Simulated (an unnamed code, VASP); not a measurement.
# Ga36N37 (start site: N_i (6-fold void)) in two plane-wave programs

Aim: how closely do two programs agree when they are given the same cell, functional and k mesh? The cell is taken from a series of runs on this material, whose earlier steps may have relaxed, scaled, displaced or heated it; both programs get it as it stands.

Main program and level: unnamed code; plane waves, with VASP 6.6.1 beside it; r2SCAN.

**1. The starting structure**

The cell holds 73 atoms: 36 Ga and 37 N. Its edges and angles: a = 9.550 Å, b = 9.550 Å, c = 10.368 Å, α = 90.0°, β = 90.0°, γ = 120.0°. It derives from GaN (GaN (P6_3mc)). Nearest the centre at fractional (0.721, 0.776, 0.344): N73 at 1.30 Å, Ga34 at 1.85 Å, N69 at 1.89 Å, Ga21 at 1.94 Å, Ga33 at 2.01 Å, N57 at 2.02 Å, N70 at 2.44 Å, N54 at 2.90 Å. The cell carries charge +1.

Structure file:

```xyz
73
Lattice="9.5498 0.0000 0.0000 -4.7749 8.2704 0.0000 0.0000 0.0000 10.3677" Properties=species:S:1:pos:R:3 pbc="T T T"
Ga    1.5562    0.8787    2.6151
Ga   -0.0131    1.8195    5.1937
Ga    1.5844    0.9042    7.7937
Ga    0.0003    1.8553   10.3584
Ga   -0.0082    3.6744    2.6218
Ga   -1.6058    4.5822    5.2152
Ga   -0.0037    3.6675    7.8086
Ga   -1.5882    4.5932    0.0184
Ga   -1.5888    6.4244    2.6153
Ga   -3.1875    7.3403    5.2143
Ga   -1.5905    6.4178    7.8207
Ga   -3.1749    7.3372    0.0101
Ga    4.7452    0.9078    2.6213
Ga    3.1568    1.8153    5.2096
Ga    4.7636    0.9130    7.8106
Ga    3.1685    1.8202    0.0266
Ga    3.1767    3.6246    2.6175
Ga    1.5700    4.5342    5.2632
Ga    3.1806    3.6482    7.8147
Ga    1.6115    4.6172    0.0176
Ga    1.3972    6.3010    2.8184
Ga   -0.0563    7.3509    5.2656
Ga    1.5902    6.4211    7.7693
Ga    0.0352    7.3499    0.0256
Ga    7.8775    1.1714    2.6379
Ga    6.3247    1.8237    5.2048
Ga    7.9529    0.9491    7.7092
Ga    6.3521    1.8493   10.3595
Ga    6.3752    3.6568    2.6175
Ga    4.7544    4.5390    5.2249
Ga    6.3726    3.6642    7.7902
Ga    4.7785    4.5648   10.3655
Ga    4.9734    6.1838    2.6752
Ga    3.1586    7.3190    5.1726
Ga    4.8006    6.3980    7.7379
Ga    3.2810    7.4271   10.0597
N     1.5659    0.8939    4.5589
N    -0.0047    1.8524    1.9567
N     1.5770    0.9044    9.7491
N     0.0108    1.8407    7.1316
N    -0.0202    3.6558    4.5656
N    -1.5912    4.5861    1.9776
N     0.0160    3.6983    9.7571
N    -1.5893    4.5870    7.1613
N    -1.6107    6.4170    4.5656
N    -3.1976    7.3073    1.9699
N    -1.5675    6.4339    9.7705
N    -3.1695    7.3393    7.1531
N     4.7464    0.8965    4.5682
N     3.1429    1.7910    1.9772
N     4.7680    0.9145    9.7609
N     3.1735    1.8198    7.1605
N     3.1591    3.6526    4.5676
N     1.5899    4.5691    1.9836
N     3.1793    3.6594    9.7634
N     1.5945    4.5703    7.1931
N     1.5142    6.3831    4.7045
N     0.0179    7.3344    1.9923
N     1.6398    6.4576    9.7434
N    -0.0114    7.3474    7.1960
N     7.9250    0.9005    4.5394
N     6.2840    1.8796    1.9461
N     7.9546    1.0114    9.6413
N     6.3406    1.8330    7.1360
N     6.3578    3.6588    4.5641
N     4.7942    4.4601    1.9432
N     6.3766    3.6797    9.7334
N     4.7683    4.5581    7.1561
N     4.7772    6.3868    4.5858
N     3.2684    7.8392    1.5886
N     4.8236    6.3903    9.6935
N     3.1953    7.3465    7.1401
N     3.1947    6.8198    2.3309
```

**2. The unnamed code: single point, r2SCAN**

The unnamed code runs on its PAW soft_1 files.

A single point takes one fixed geometry, so differences don't come from the geometry; what else differs is listed under the comparison.

Input file input.yaml:

```yaml
crystal:
  checkpoint: "../qp1.relax.run"
  host: checkpoint
total_charge: 1
basis:
  ecutwfc: 500
  xc_grid: 2
hamiltonian:
  xc: r2scan
  pseudopotentials: { kind: paw, paw: { folder: soft_1 } }
kpoints:
  mp_grid: { grid: [2, 2, 2], shift: [0.5, 0.5, 0.5] }
scf:
  occupations: { method: fixed }
  max_iter: 100
output:
  forces: true
  charged_corrections:
    epsilon: [5.83, 5.83, 6.02]
    static_epsilon: [10.1, 10.1, 11.19]
    defect_position: [0.72109, 0.775513, 0.34375]
  eigenvalues: true
  eigenstates: { localisation: true }
checkpoint:
  read: "../qp1.relax.run"
  write: "../qp1.semi.run"
  compress: false
  write_wavefunctions: false
  write_every: 100000
```

Launch:

```sh
$ dft run input.yaml --threads 32 --pin off --max-ram 84787MiB --backend cuda --events-out ev --progress --plain --runs-dir out --max-vram 78GiB
```

Numbers of over 12 decimals in the logs are rounded to 6 here.

The program printed:

```text
crystal.checkpoint: the structure is that of <dir>, a `relax` run, at its step 20: its result, under r2scan at a charge of 1 e; 73 atoms read, 0 with a starting moment; crystal.structure_sha256 for this input is
Engine: dft, aarch64-unknown-linux-gnu
Pseudopotentials: kind: paw
Pseudopotential: Ga, paw, valence charge 13, recommended cutoff 500 eV (meta_gga), soft_1/Ga.paw
Pseudopotential: N, paw, valence charge 5, recommended cutoff 500 eV (meta_gga), soft_1/N.paw
Functional definition: r2SCAN
  parameter k0 = 0.174
  parameter k1 = 0.065
  parameter a1 = 4.9479
  exchange = r2scan_x(k0 = k0, k1 = k1, a1 = a1)
  correlation = r2scan_c
device memory: the entry about to start is reckoned to put 14.7 GiB on a device that reports 175.2 GiB free (of which the cap on the GPU budget leaves the run 78.0 GiB)
GPU FFT provider: cuFFT
GPU libraries: cuBLAS 13.8.1, cuFFT 12.4.0, cuSOLVER 12.3.2
GPU matrix products: emulated (plane waves: as basis.precision tells), large ones in fixed point in workspaces of 1.00 GiB
Crystal: 73 atoms, lattice volume = 818.845 Å³
Basis set: ecut = 500 eV, 20899 PW (Γ), exchange–correlation on 144×144×160 points (8 copies of the dense FFT grid, shifted against one another)
Bands: 399, of which v1, the nominal top of the filled ones, is band 326 counted from 1 (325 counted from 0)
Symmetry: 1 space group operations
Space group: P1 (ITA 1), of the structure as read, at distance tolerance 9.4e-5 Å
k-points: 4 of 8 (time reversal used)
Non-local potential: Ga, projectors of the file, l = 0: 2, l = 1: 2, l = 2: 3, l = 3: 1
Non-local potential: N, projectors of the file, l = 0: 2, l = 1: 2, l = 2: 1
PAW form: soft (Blöchl's): semilocal exchange-correlation on the pseudo side does not see the compensation charge
PAW frozen core: Ga, regenerated for the run's functional (the file was generated under x = pbe(κ = 0.804, μ = 0.219515), c = pbe(β = 0.066725))
PAW frozen core: N, regenerated for the run's functional (the file was generated under x = pbe(κ = 0.804, μ = 0.219515), c = pbe(β = 0.066725))
PAW one-centre angular grid: Ga, 590 points (default); XC on 160 Gauss nodes
PAW one-centre angular grid: N, 302 points (default); XC on 160 Gauss nodes
Initial density: read from a saved state, or passed on in memory by an earlier SCF of this step, an earlier step, the calling program or the single point that the run made first
Initial wavefunctions: pseudopotential atomic-orbital guess — the wavefunctions supplied were not used: k-point sampling differs
GPU buffer pool allocated for 414720 grid points (all kernels)
GPU transforms: local potential: pruned to the plane-wave sphere, on 72×72×75; band sums: pruned to the plane-wave sphere, on 72×72×80
Functional: x = r2scan, c = r2scan; τ floored in thin density (d = 2e-4 eV/Å³)
iter 1 solved again at ethr=7.62e-6 eV; its pass at ethr=3.10e-3 eV (dr2=4.97e-2 eV) is discarded
SCF iter   1: F=—  HF=-150740.522101 eV  |Δ(HF+E_count)|=         —  Δρ=2.96e-3  dr2=5.02e-2  dr2_τ=2.96e-3  Hψ=7753
preconditioner: auto → Resta (q_TF=auto, 2.627 Å⁻¹)  ε∞=4.6  [insulator: Δε(μ)=0.093 eV  Ē_g=17.509 eV  n_scr=236 (ndim 8)  ℏωp=33.1 eV  f_vac=0.010  ε∞_Penn≈4.6]
SCF iter   2: F=—  HF=-150740.518119 eV  |Δ(HF+E_count)|=   3.98e-3  Δρ=1.72e-3  dr2=1.18e-2  dr2_τ=1.49e-3  Hψ=2635
SCF iter   3: F=—  HF=-150740.521105 eV  |Δ(HF+E_count)|=   2.99e-3  Δρ=2.04e-3  dr2=1.92e-2  dr2_τ=1.84e-3  Hψ=2631
SCF iter   4: F=—  HF=-150740.521967 eV  |Δ(HF+E_count)|=   8.62e-4  Δρ=5.84e-4  dr2=1.52e-3  dr2_τ=1.61e-4  Hψ=2631
SCF iter   5: F=—  HF=-150740.516548 eV  |Δ(HF+E_count)|=   5.42e-3  Δρ=1.24e-4  dr2=9.14e-5  dr2_τ=3.32e-6  Hψ=2627
SCF iter   6: F=—  HF=-150740.519054 eV  |Δ(HF+E_count)|=   2.51e-3  Δρ=4.47e-5  dr2=1.05e-5  dr2_τ=4.76e-7  Hψ=2696
SCF iter   7: F=—  HF=-150740.519058 eV  |Δ(HF+E_count)|=   3.85e-6  Δρ=1.24e-5  dr2=8.28e-7  dr2_τ=1.01e-7  Hψ=2627
SCF iter   8: F=—  HF=-150740.519058 eV  |Δ(HF+E_count)|=   4.29e-8  Δρ=6.25e-6  dr2=1.87e-7  dr2_τ=1.73e-8  Hψ=2619
SCF iter   9: F=-150740.519058 eV  HF=-150740.519058 eV  |Δ(HF+E_count)|=   2.45e-8  Δρ=1.28e-6  dr2=9.05e-9  dr2_τ=7.47e-10  Hψ=8134
SCF 1 converged in 9 iterations: F = -150740.519058 eV  dr2 = 9.05e-9
  greatest PAW one-centre occupation: 0.994 electrons in one spin orbital (limit 2), on the Ga atom at site 69 (counted from 0), in its partial waves of l = 2
SCF converged after 9 iterations
Free energy (F): -150740.519058 eV
Harris-Foulkes:  -150740.519058 eV  (|F-HF|=4.07e-10)
Internal energy: -150740.519058 eV  (E = F + TS)
E sigma→0 (E₀):  -150740.519058 eV
Fermi energy:    10.441572 eV
--- Per-component energies (eV) ---
  E_band       = -488.225610
  E_kinetic    = 8791.797041
  E_local      = -51080.367413  (includes V_loc(G=0)·N_el)
  E_nonlocal   = -1871.563069
  E_hartree    = 32405.623949
  E_xc         = -4223.550661
  E_vxc        = -5115.434268  (∫ρ·V_xc dr)
  E_paw        = -77224.369390  (= ΣΔE_a)
  E_vpaw       = -16303.043721  (= ΣTr[D̂ρ^β])
  E_aug_tail   = 0.000883  (compensation charges beyond the density's cutoff)
  E_vtau       = 279.135610  (kinetic-family band-sum trace: ∫τ·v_τ [+ j·A + Jᵃ·Aᵃ] dr)
  E_ewald      = -57513.486148
  E_core_change = -24.604250  (= ΣΔE_core)
  E_smearing   = -0.000000  (= −TS)
  E_closure    = -0.000000  (closes the sum)
  E_deformation_potential = 18.227233  (in the stress; not in F)
  Σ components = -150740.519058   (vs F -150740.519058, Δ=0.00e0)
--- Forces (eV/Å), atoms counted from 1 ---
  atom   1  Ga    -0.05019657     0.03829332    -0.01661872
  atom   2  Ga     0.01549435     0.00436090    -0.00838598
  atom   3  N      0.00972083    -0.00998779     0.00267630
  atom   4  N     -0.08596406    -0.02613049     0.02043992
  atom   5  Ga    -0.00486126     0.00852925     0.01133385
  atom   6  Ga     0.02735746     0.01132937     0.06824469
  [... 67 more lines of this table ...]
  max |Σ_I F_I| component: 1.69e-3 eV/Å
--- Charged-cell corrections in eV (Makov–Payne, q = +1.000 e, ε = [5.830, 5.830, 6.020] of the electrons, [10.100, 10.100, 11.190] with the ions) ---
  F (periodic)     = -150740.519058  (uncorrected; the corrections below are reported, never added to it)
  E_corr1          = +0.371140  (monopole, q²α_M/2ε̄L, of the cell on which ε is isotropic)
  F Makov-Payne    = n/a  (the rows are of the electrons' constant alone; dft place-levels tells what screens the charge)
  no potential alignment in this run, which stands beside a crystal: run the host's input off dft write-host-input, and read the two finished runs by dft place-levels (neither reads a slab, a wire or a sheet, whose cell leaves a vacuum)
--- Band table (eV) ---
  k-point 0: bands = ["-12.1993", "-7.0480", "-6.8746", "-6.8401", "-6.7495", "-6.6096", "-6.5955", "-6.4990", "-6.4661", "-6.4161", "-6.3710", "-6.3529", "-6.3334", "-6.3185", "-6.3127", "-6.2874", "
  k-point 1: bands = ["-12.1993", "-7.0527", "-6.8676", "-6.8246", "-6.7656", "-6.6147", "-6.5997", "-6.5005", "-6.4635", "-6.3984", "-6.3675", "-6.3568", "-6.3396", "-6.3263", "-6.3076", "-6.2967", "
  k-point 2: bands = ["-12.1994", "-7.1643", "-6.8790", "-6.7522", "-6.6753", "-6.5729", "-6.5487", "-6.5034", "-6.4693", "-6.4514", "-6.4068", "-6.3778", "-6.3432", "-6.3167", "-6.2946", "-6.2836", "
  k-point 3: bands = ["-12.1994", "-7.1640", "-6.8772", "-6.7603", "-6.6629", "-6.5744", "-6.5600", "-6.5175", "-6.4620", "-6.4264", "-6.4131", "-6.3728", "-6.3447", "-6.3254", "-6.2974", "-6.2845", "
```

Elapsed: 3.7 s, on 1 × NVIDIA GB200 (shared by up to 2 runs) with 32 threads of Arm Neoverse V2, shared host; peak memory 1.7 GiB.

**3. VASP: single point, r2SCAN**

The same cell, functional and mesh now go to VASP, with its own data sets.

Lines of VASP's logs that name or quote its potential files are left out.

Input file INCAR:

```
SYSTEM = Ga36N37
PREC = Accurate
ENCUT = 580
EDIFF = 1E-06
NELM = 120
ISMEAR = 0
SIGMA = 0.01
LREAL = Auto
ALGO = Normal
METAGGA = R2SCAN
LASPH = .TRUE.
NELECT = 652
NBANDS = 384
LORBIT = 11
LWAVE = .FALSE.
LCHARG = .FALSE.
ISIF = 2
ISYM = 0
GGA_COMPAT = .FALSE.
LMIXTAU = .TRUE.
KPAR = 4
```

Input file POSCAR:

```
Ga36N37
1.0
    9.5498178172      0.0000000000      0.0000000000
   -4.7749089086      8.2703848312      0.0000000000
    0.0000000000      0.0000000000     10.3676634614
Ga N
36 37
Direct
    0.2160800000      0.1062500000      0.2522400000
    0.1086300000      0.2200000000      0.5009500000
    0.2205700000      0.1093300000      0.7517300000
    0.1122000000      0.2243300000      0.9991100000
    0.2212900000      0.4442900000      0.2528800000
    0.1088800000      0.5540500000      0.5030300000
    0.2213400000      0.4434500000      0.7531700000
    0.1113800000      0.5553800000      0.0017700000
    0.2220300000      0.7767900000      0.2522600000
    0.1099900000      0.8875400000      0.5029400000
    0.2214500000      0.7760000000      0.7543400000
    0.1111300000      0.8871700000      0.0009700000
    0.5517700000      0.1097600000      0.2528300000
    0.4403100000      0.2195000000      0.5024900000
    0.5540100000      0.1103900000      0.7533600000
    0.4418300000      0.2200900000      0.0025700000
    0.5517700000      0.4382600000      0.2524700000
    0.4385200000      0.5482400000      0.5076600000
    0.5536100000      0.4411200000      0.7537600000
    0.4478900000      0.5582800000      0.0017000000
    0.5272500000      0.7618800000      0.2718500000
    0.4385100000      0.8888200000      0.5078900000
    0.5547200000      0.7764000000      0.7493800000
    0.4480400000      0.8887000000      0.0024700000
    0.8957000000      0.1416400000      0.2544400000
    0.7725400000      0.2205100000      0.5020200000
    0.8901600000      0.1147600000      0.7435800000
    0.7769500000      0.2236000000      0.9992100000
    0.8886500000      0.4421500000      0.2524700000
    0.7722700000      0.5488300000      0.5039600000
    0.8888300000      0.4430500000      0.7513900000
    0.7763500000      0.5519400000      0.9997900000
    0.8946400000      0.7477000000      0.2580300000
    0.7732300000      0.8849700000      0.4989200000
    0.8894900000      0.7736000000      0.7463500000
    0.7925800000      0.8980300000      0.9703000000
    0.2180100000      0.1080800000      0.4397200000
    0.1115000000      0.2239800000      0.1887300000
    0.2198100000      0.1093500000      0.9403400000
    0.1124200000      0.2225700000      0.6878700000
    0.2189000000      0.4420300000      0.4403700000
    0.1106400000      0.5545200000      0.1907500000
    0.2252600000      0.4471700000      0.9411100000
    0.1108900000      0.5546300000      0.6907300000
    0.2192900000      0.7759000000      0.4403700000
    0.1069400000      0.8835500000      0.1900000000
    0.2248400000      0.7779500000      0.9424000000
    0.1118200000      0.8874200000      0.6899400000
    0.5512100000      0.1084000000      0.4406200000
    0.4373800000      0.2165500000      0.1907100000
    0.5545700000      0.1105800000      0.9414800000
    0.4423300000      0.2200400000      0.6906600000
    0.5516300000      0.4416500000      0.4405600000
    0.4427200000      0.5524600000      0.1913300000
    0.5541500000      0.4424700000      0.9417200000
    0.4432700000      0.5526100000      0.6938000000
    0.5444600000      0.7718000000      0.4537700000
    0.4452900000      0.8868300000      0.1921600000
    0.5621200000      0.7808100000      0.9397900000
    0.4430100000      0.8884000000      0.6940800000
    0.8843000000      0.1088800000      0.4378400000
    0.7716600000      0.2272700000      0.1877100000
    0.8941000000      0.1222900000      0.9299400000
    0.7747700000      0.2216400000      0.6882900000
    0.8869500000      0.4424000000      0.4402200000
    0.7716600000      0.5392800000      0.1874300000
    0.8901800000      0.4449300000      0.9388200000
    0.7748800000      0.5511400000      0.6902300000
    0.8863600000      0.7722500000      0.4423200000
    0.8161800000      0.9478700000      0.1532300000
    0.8914300000      0.7726700000      0.9349700000
    0.7787400000      0.8882900000      0.6886900000
    0.7468400000      0.8246100000      0.2248200000
```

Input file KPOINTS:

```
Points of the shifted mesh
8
Reciprocal
 0.2500000000  0.2500000000  0.2500000000 1
 0.2500000000  0.2500000000  0.7500000000 1
 0.2500000000  0.7500000000  0.2500000000 1
 0.2500000000  0.7500000000  0.7500000000 1
 0.7500000000  0.2500000000  0.2500000000 1
 0.7500000000  0.2500000000  0.7500000000 1
 0.7500000000  0.7500000000  0.2500000000 1
 0.7500000000  0.7500000000  0.7500000000 1
```

The projector-augmented-wave data sets are Ga_d and N (PBE family, release 64).

Launch:

```sh
$ mpirun -np 8 vasp_std
```

The program printed:

```text
[banner, memory and clock lines left out]
running    8 mpi-ranks, on    1 nodes
[...]
|                                                                             |
|           W    W    AA    RRRRR   N    N  II  N    N   GGGG   !!!           |
|           W    W   A  A   R    R  NN   N  II  NN   N  G    G  !!!           |
|           W    W  A    A  R    R  N N  N  II  N N  N  G       !!!           |
|           W WW W  AAAAAA  RRRRR   N  N N  II  N  N N  G  GGG   !            |
|           WW  WW  A    A  R   R   N   NN  II  N   NN  G    G                |
|           W    W  A    A  R    R  N    N  II  N    N   GGGG   !!!           |
|                                                                             |
|     For optimal performance we recommend to set                             |
|       NCORE = 2 up to number-of-cores-per-socket                            |
|     NCORE specifies how many cores store one orbital (NPAR=cpu/NCORE).      |
|     This setting can greatly improve the performance of VASP for DFT.       |
[...]
DAV:   5    -0.976307508206E+03   -0.65257E+02   -0.64491E+02 10472   0.488E+01BRMIX: very serious problems
 the old and the new charge density differ
 old charge density:   653.00000 new  652.00001
BRMIX: very serious problems
 the old and the new charge density differ
 old charge density:   653.00000 new  652.00001
BRMIX: very serious problems
 the old and the new charge density differ
 old charge density:   653.00000 new  652.00001
BRMIX: very serious problems
 the old and the new charge density differ
 old charge density:   653.00000 new  652.00001
    0.435E+01
DAV:   6    -0.854627691617E+03    0.12168E+03   -0.22768E+02  9968   0.570E+01    0.144E+01
DAV:   7    -0.801806135459E+03    0.52822E+02   -0.53590E+01  7080   0.163E+01    0.102E+01
DAV:   8    -0.839199507438E+03   -0.37393E+02   -0.23471E+01  7056   0.345E+01    0.530E+00
DAV:   9    -0.805349608974E+03    0.33850E+02   -0.96386E+00  6784   0.126E+01    0.415E+00
[...]
DAV:  27    -0.799166811706E+03    0.28249E-05   -0.58336E-07  3944   0.394E-03    0.968E-04
DAV:  28    -0.799166810611E+03    0.10955E-05   -0.58656E-07  3648   0.271E-03    0.616E-04
DAV:  29    -0.799166810675E+03   -0.63999E-07   -0.15043E-07  3648   0.150E-03
   1 F= -.79916681E+03 E0= -.79916681E+03  d E =-.279775E-11
```

Hardware: 8 MPI ranks of Intel Xeon Platinum 8488C (Sapphire Rapids), shared host.

From OUTCAR (step 3):

```text
  FREE ENERGIE OF THE ION-ELECTRON SYSTEM (eV)
  ---------------------------------------------------
  free  energy   TOTEN  =      -799.1668106746 eV

  energy  without entropy=     -799.1668106746  energy(sigma->0) =     -799.16681067

[... 1 further part left out ...]
```

The cell is charged against a uniform background.

The run ends at a pressure of 2.03 GPa, with forces up to 0.14 eV/Å.

**4. Side by side**

Known differences besides the potentials themselves: VASP keeps PBE cores, the unnamed code makes them for the functional; fixed occupations in the unnamed code, narrow Gaussian smearing in VASP; the cutoff is 500 eV in the unnamed code and 580 eV in VASP (PREC = Accurate, projectors in real space). Total energies have different zeros and are not compared.

Both answers:

| quantity | unnamed code | VASP | difference |
| --- | --- | --- | --- |
| gap on the k mesh (eV) | 0.092 | 0.092 | 0.000 |

Forces on 8 of the 73 atoms, those with the largest forces and the largest differences (eV/Å; atoms numbered as in POSCAR):

| atom | unnamed code x, y, z | VASP x, y, z |
| --- | --- | --- |
| Ga21 | -0.057, -0.115, -0.021 | -0.075, -0.120, -0.016 |
| Ga25 | 0.047, 0.088, -0.018 | 0.054, 0.099, -0.005 |
| Ga36 | -0.001, -0.052, -0.090 | -0.006, -0.049, -0.096 |
| N38 | -0.086, -0.026, 0.020 | -0.073, -0.033, 0.006 |
| N54 | -0.022, 0.092, 0.033 | -0.014, 0.090, 0.020 |
| N66 | 0.031, 0.043, -0.001 | 0.012, 0.024, -0.026 |
| N70 | 0.060, -0.164, 0.216 | 0.080, 0.041, 0.052 |
| N73 | -0.014, 0.195, -0.183 | -0.035, -0.013, -0.035 |

The forces differ by 26 meV/Å r.m.s., which is 102.3 % of the r.m.s. force of 0.025 eV/Å (both taken over all components). A gap on the mesh is an upper bound, since the band edges may lie between its points. The cell carries a charge of +1 e against a uniform background, so its pressure also hangs on how the neutralising background is counted, and in a defect's cell a gap may be the spacing between its levels.

**5. Outcome**

| Item | Value |
| --- | --- |
| r.m.s. force difference (single point, r2SCAN) | 26 meV/Å |

What this shows: The r.m.s. force difference is 26 meV/Å (single point, r2SCAN), beyond the 12 meV/Å picked in this series as the mark of a large difference. What causes the difference of the single point, r2SCAN pair stays open here. Such differences can come from data sets, numerical settings and the points named under the comparisons, not from the functional's error against experiment.

[Lines on the potential files, build, host, timing and source positions are cut from VASP's logs without a mark.]

[Logs are printed without paths, hosts, clocks, repeated set-up lines and the standing remarks that a program may print on its own settings, such as how far it seeks lower states.]

[Hosts, paths, dates, database ids (printed as entryN), source tags and the programs' standing remarks are cut or masked in the printed files.]

[VASP runs that did not converge can be left out without a line of their own.]
